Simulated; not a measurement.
VRu:

```
CELL_PARAMETERS angstrom
2.99000 0.00000 0.00000
0.00000 2.99000 0.00000
0.00000 0.00000 2.99000
ATOMIC_POSITIONS crystal
Ru 0.00000 0.00000 0.00000
V 0.50000 0.50000 0.50000
```

Base run:

- Program: an electronic-structure code
- Functional: PBE
- Potentials or basis: built-in PAW
- Cutoff: 420 eV (not typed: the program's choice for these potentials)
- k mesh: 8 × 8 × 8
- Occupations: fermi-dirac, width 0.05 eV
- Spin: collinear spin, ferromagnetic start
- Starting moments: [1.2666666667, 2.5333333333] μB
- Fixed moment: 3.8 μB

Its results: pressure 28.1 GPa; site moments Ru +1.20; V +1.92 μB.

Question: The run is repeated on the same cell with these changes: fixed moment from 3.8 μB to 3 μB; moments at the start from [1.27, 2.53] to [1.0, 2.0]. What comes out?

Answer: Pressure 19.7 GPa; site moments Ru +0.86; V +1.63 μB.

Caveats: the total moment is fixed, so each spin has its own Fermi level; the thresholds are loose for stress; the pressure on the cell as given is tens of GPa (some runs).

Timing: of two timed runs behind this (PBE single point; inputs of 2 atoms), the shorter took 1.3 s of wall time and the longer 1.4 s, on 2 threads of Arm Neoverse V1. The hosts were shared, so the times are rough. The program was a development build.
